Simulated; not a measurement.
# GeI₂: vacancy hop by nudged elastic band

Launch command:

```bash
dft run input.yaml --threads 4 --pin off --max-ram 8192MiB --backend cpu --events-out ev --progress --plain --runs-dir out
```

The input file (plane waves):

```yaml
crystal:
  lattice:
    - [4.11878351, 7.13394231, 0.0]
    - [-4.11878351, 7.13394231, 0.0]
    - [0.0, 0.0, 13.54313]
  atoms:
    - { symbol: Ge, position: [-0.0018147, 0.00021736, -0.00011098] }
    - { symbol: I, position: [0.16580632, 0.16703413, 0.12622563] }
    - { symbol: I, position: [0.33548819, 0.33258487, 0.37555543] }
    - { symbol: Ge, position: [-0.00132021, 0.00147135, 0.50119159] }
    - { symbol: I, position: [0.1696759, 0.16636998, 0.62633326] }
    - { symbol: I, position: [0.33205603, 0.33271947, 0.87336008] }
    - { symbol: Ge, position: [0.00095155, 0.50003264, -0.00015191] }
    - { symbol: I, position: [0.16745031, 0.66673672, 0.12953063] }
    - { symbol: I, position: [0.33487181, 0.83414731, 0.37739508] }
    - { symbol: Ge, position: [-0.00065354, 0.50164176, 0.50041305] }
    - { symbol: I, position: [0.16561965, 0.66771739, 0.6255162] }
    - { symbol: I, position: [0.33290172, 0.83064408, 0.87813534] }
    - { symbol: Ge, position: [0.49830417, -0.00016314, -0.00132122] }
    - { symbol: I, position: [0.66474621, 0.16950814, 0.12636626] }
    - { symbol: I, position: [0.83008268, 0.33183621, 0.37519965] }
    - { symbol: Ge, position: [0.50075356, -0.00055122, 0.49878891] }
    - { symbol: I, position: [0.8333351, 0.33822646, 0.8749571] }
    - { symbol: Ge, position: [0.5015379, 0.49869173, 0.00339564] }
    - { symbol: I, position: [0.66440713, 0.66402712, 0.12348919] }
    - { symbol: I, position: [0.83745452, 0.83371749, 0.37426759] }
    - { symbol: Ge, position: [0.4961597, 0.4975524, 0.49988377] }
    - { symbol: I, position: [0.66701221, 0.66846203, 0.62414093] }
    - { symbol: I, position: [0.82484613, 0.83763992, 0.87517952] }
kpoints:
  mp_grid: { grid: [2, 2, 1] }
magnetization:
  spin_polarized: false
scf:
  occupations: { method: gaussian, width: 0.1 }
hamiltonian:
  pseudopotentials: { kind: paw }
  xc: pbe
basis:
  ecutwfc: 420
neb:
  images: 3
  relax_end_points: true
  climbing: true
  f_tol: 0.1
  max_iterations: 40
  order_check: false
  final_atoms:
    - { symbol: Ge, position: [-0.0018147, 0.00021736, -0.00011098] }
    - { symbol: I, position: [0.16580632, 0.16703413, 0.12622563] }
    - { symbol: I, position: [0.33548819, 0.33258487, 0.37555543] }
    - { symbol: Ge, position: [-0.00132021, 0.00147135, 0.50119159] }
    - { symbol: I, position: [0.1696759, 0.16636998, 0.62633326] }
    - { symbol: I, position: [0.33205603, 0.33271947, 0.87336008] }
    - { symbol: Ge, position: [0.00095155, 0.50003264, -0.00015191] }
    - { symbol: I, position: [0.16745031, 0.66673672, 0.12953063] }
    - { symbol: I, position: [0.33487181, 0.83414731, 0.37739508] }
    - { symbol: Ge, position: [-0.00065354, 0.50164176, 0.50041305] }
    - { symbol: I, position: [0.66351134, 0.17148885, 0.62390695] }
    - { symbol: I, position: [0.33290172, 0.83064408, 0.87813534] }
    - { symbol: Ge, position: [0.49830417, -0.00016314, -0.00132122] }
    - { symbol: I, position: [0.66474621, 0.16950814, 0.12636626] }
    - { symbol: I, position: [0.83008268, 0.33183621, 0.37519965] }
    - { symbol: Ge, position: [0.50075356, -0.00055122, 0.49878891] }
    - { symbol: I, position: [0.8333351, 0.33822646, 0.8749571] }
    - { symbol: Ge, position: [0.5015379, 0.49869173, 0.00339564] }
    - { symbol: I, position: [0.66440713, 0.66402712, 0.12348919] }
    - { symbol: I, position: [0.83745452, 0.83371749, 0.37426759] }
    - { symbol: Ge, position: [0.4961597, 0.4975524, 0.49988377] }
    - { symbol: I, position: [0.66701221, 0.66846203, 0.62414093] }
    - { symbol: I, position: [0.82484613, 0.83763992, 0.87517952] }
```

Origin of the cell: a database entry, scaled a little.

The cell is 2×2×2 cells of GeI2 with one I taken out; atom 11 (I) hops into the empty site, 4.09 Å away before the end points are relaxed. All atoms were shaken by about 0.02 Å first.

Output (shortened):

```
Warning: neb: disabling space-group detection — the band's intermediate images generally break the endpoint symmetry, so no spatial operation reduces the k-mesh or symmetrises the density, ex […]
Pseudopotentials: kind: paw
Pseudopotential: Ge, paw, valence charge 14, recommended cutoff 420 eV (normal), Ge.paw
Pseudopotential: I, paw, valence charge 17, recommended cutoff 420 eV (normal), I.paw
Functional definition: PBE
  exchange = pbe_x(kappa = kappa, mu = beta*pi^2/3)
  correlation = pbe_c(beta = beta)
parallel-image band execution: 2 concurrent image workers
NEB image 0
Crystal: 23 atoms, lattice volume = 795.880 Å³
Basis set: ecut = 420 eV, 15579 PW (Γ), exchange–correlation on 120×120×192 points (8 copies of the dense FFT grid, shifted against one another)
Bands: 221, of which v1, the nominal top of the filled ones, is band 184 counted from 1 (183 counted from 0)
[… 6 lines left out …]
Initial density: superposition of atomic densities (neutral atoms: chi_scale 0, normalization atom), corrected by the library's trained network
Functional: x = pbe(κ = 0.804, μ = 0.219515), c = pbe(β = 0.066725)
SCF iter   1: F=—  HF=-147058.537077 eV  Δρ=1.88e-3  dr2=8.80e-2  defer=9
SCF iter   2: F=—  HF=-147058.525578 eV  Δρ=1.66e-3  dr2=9.54e-2  defer=40
SCF iter   3: F=—  HF=-147058.517067 eV  Δρ=1.23e-3  dr2=5.56e-2  defer=40
[… 10 lines left out …]
SCF iter  14: F=—  HF=-147058.506647 eV  Δρ=2.72e-6  dr2=2.18e-7  defer=24
SCF iter  15: F=—  HF=-147058.506647 eV  Δρ=2.04e-6  dr2=1.62e-7  defer=24
SCF iter  16: F=-147058.506647 eV  HF=-147058.506647 eV  Δρ=1.62e-6  dr2=7.31e-8
NEB iter   1: max|band force component| = 1.125e1 eV/Å  barrier→ = 4.4494 eV  barrier← = 4.4490 eV  Δτ_max = 0.2000 Å  (87 SCF iters)
NEB iter   2: max|band force component| = 2.729e0 eV/Å  barrier→ = 1.9342 eV  barrier← = 1.9338 eV  Δτ_max = 0.2000 Å  (50 SCF iters)
NEB iter   3: max|band force component| = 1.527e0 eV/Å  barrier→ = 1.5244 eV  barrier← = 1.5240 eV  Δτ_max = 0.1985 Å  (50 SCF iters)
NEB iter   4: max|band force component| = 8.303e-1 eV/Å  barrier→ = 1.4077 eV  barrier← = 1.4073 eV  Δτ_max = 0.0990 Å  (45 SCF iters)
NEB iter   5: max|band force component| = 5.028e-1 eV/Å  barrier→ = 1.3070 eV  barrier← = 1.3067 eV  Δτ_max = 0.0950 Å  (38 SCF iters)
NEB iter   6: max|band force component| = 3.302e-1 eV/Å  barrier→ = 1.2388 eV  barrier← = 1.2384 eV  CI = image 2  Δτ_max = 0.1981 Å  (37 SCF iters)
NEB iter   7: max|band force component| = 1.292e-1 eV/Å  barrier→ = 1.2418 eV  barrier← = 1.2414 eV  CI = image 2  Δτ_max = 0.1135 Å  (41 SCF iters)
NEB iter   8: max|band force component| = 9.361e-2 eV/Å  barrier→ = 1.2310 eV  barrier← = 1.2306 eV  CI = image 2  Δτ_max = 0.0645 Å  (39 SCF iters)
NEB iter   9: max|band force component| = 2.610e-1 eV/Å  barrier→ = 1.2220 eV  barrier← = 1.2216 eV  CI = image 2  Δτ_max = 0.0774 Å  (13 SCF iters)
NEB iter  10: max|band force component| = 1.195e-1 eV/Å  barrier→ = 1.2084 eV  barrier← = 1.2080 eV  CI = image 2  Δτ_max = 0.1972 Å  (38 SCF iters)
[… 4 lines left out …]
NEB iter  15: max|band force component| = 3.322e-1 eV/Å  barrier→ = 1.0146 eV  barrier← = 1.0143 eV  CI = image 2  Δτ_max = 0.1366 Å  (9 SCF iters)
NEB iter  16: max|band force component| = 9.443e-2 eV/Å  barrier→ = 1.0061 eV  barrier← = 1.0057 eV  CI = image 2  Δτ_max = 0.0955 Å  (32 SCF iters)
NEB iter  17: max|band force component| = 5.618e-1 eV/Å  barrier→ = 1.0065 eV  barrier← = 1.0061 eV  CI = image 2  Δτ_max = 0.0493 Å  (10 SCF iters)
NEB iter  18: max|band force component| = 1.120e-1 eV/Å  barrier→ = 0.9973 eV  barrier← = 0.9969 eV  CI = image 2  Δτ_max = 0.0975 Å  (35 SCF iters)
NEB iter  19: max|band force component| = 1.324e-1 eV/Å  barrier→ = 0.9963 eV  barrier← = 0.9960 eV  CI = image 2  Δτ_max = 0.0975 Å  (37 SCF iters)
NEB iter  20: max|band force component| = 1.794e-1 eV/Å  barrier→ = 0.9958 eV  barrier← = 0.9954 eV  CI = image 2  Δτ_max = 0.0489 Å  (29 SCF iters)
NEB iter  21: max|band force component| = 1.868e-1 eV/Å  barrier→ = 0.9952 eV  barrier← = 0.9948 eV  CI = image 2  Δτ_max = 0.0488 Å  (27 SCF iters)
NEB iter  22: max|band force component| = 1.779e-1 eV/Å  barrier→ = 0.9946 eV  barrier← = 0.9942 eV  CI = image 2  Δτ_max = 0.0489 Å  (26 SCF iters)
NEB iter  23: max|band force component| = 1.492e-1 eV/Å  barrier→ = 0.9942 eV  barrier← = 0.9938 eV  CI = image 2  Δτ_max = 0.0975 Å  (24 SCF iters)
NEB iter  24: max|band force component| = 7.766e-2 eV/Å  barrier→ = 0.9938 eV  barrier← = 0.9934 eV  CI = image 2  Δτ_max = 0.0000 Å  (23 SCF iters)
--- NEB band (5 images, 24 band iterations, 812 SCF iterations, 116 more in tests of the images' electronic states and relaxations of end points) ---
  forward barrier  = 0.993792 eV
  backward barrier = 0.993411 eV
  lagrangian_above_aufbau_ev (what the smearing adds, to first order; not taken off the barriers): saddle image -0.001232 eV, end points -0.039230 and -0.038164 eV
  climbing image's point = of an order that was not read
  energies are F+E_penalty+E_count in eV, relative to image 0
  image     s (Å)  Δ vs image 0  max|band force component| (eV/Å)
      0    0.0000      0.000000                                 —
      1    1.2152      0.361030                          1.960e-2
  *   2    2.4303      0.993792                          1.723e-2
      3    4.2384      0.464797                          7.766e-2
      4    6.0459      0.000381                                 —
```

The converged band:

```
image  path over all atoms (Å)  ΔF (eV)    I x     y  z (Å)
    0                     0.00    0.000  -2.06  5.92   8.55
    1                     1.22    0.361  -1.41  6.02   8.69
    2                     2.43    0.994  -0.83  5.99   8.81
    3                     4.24    0.465   0.86  5.87   8.72
    4                     6.05    0.000   2.05  5.92   8.55
```

Highest image (2), forces in eV/Å:

```xyz
23
Lattice="4.119 7.134 0.000 -4.119 7.134 0.000 0.000 0.000 13.543" Properties=species:S:1:pos:R:3:forces:R:3 pbc="T T T" image=2
Ge    0.076   -0.068   -0.048    0.001    0.001    0.001
I     0.101    2.330    1.820    0.001    0.000    0.000
I    -0.018    5.159    4.946    0.004    0.001   -0.002
Ge    0.207   -0.644    6.515    0.001   -0.002    0.003
I    -0.023    1.967    8.607    0.001    0.002   -0.001
I     0.132    4.551   11.873    0.001    0.000    0.000
Ge   -1.989    3.451    0.024    0.000    0.000   -0.002
I    -2.030    5.861    1.740    0.000    0.000    0.000
I    -2.176    8.352    5.173    0.001   -0.002    0.001
Ge   -2.140    4.365    6.759   -0.018   -0.011   -0.012
I    -0.832    5.986    8.814    0.001    0.007    0.002
I    -1.975    8.274   11.767    0.001    0.000    0.001
Ge    2.166    3.453    0.076   -0.001    0.001    0.000
I     2.123    5.913    1.747    0.001    0.000    0.001
I     2.367    8.664    5.189    0.005    0.008    0.001
Ge    1.636    3.428    7.066   -0.004   -0.001    0.001
I     2.077    8.219   11.709    0.000    0.001    0.000
Ge    0.068    7.031   -0.025    0.000    0.002    0.000
I     0.111    9.319    1.831    0.000    0.001    0.002
I    -0.185   11.698    4.648    0.005   -0.003   -0.001
Ge    0.177    7.544    6.636   -0.005   -0.009    0.007
I    -0.078    9.980    8.491    0.006    0.003   -0.001
I     0.108   11.859   11.770    0.000    0.000   -0.001
```

Barrier of this path: 0.99 eV forwards, 0.99 eV backwards, after 24 band iterations.

Caveats: no moments, though an odd count or open d shells may carry them; no spin-orbit coupling, though heavy elements are present; the k mesh is coarse if the cell is a metal; a small cell with a neutral vacancy and no spin, whose shape can make like sites unlike; the cell is held at a rescaled volume, and strain moves barriers; the hop was drawn among near neighbours and need not be the easiest path; few images and a loose tolerance, and neither the top nor the ends were tested for their order.

Time: 21 min on 4 threads of Arm Neoverse V2, with other jobs on the host, peak memory 4.4 GiB, from the program's own first density.
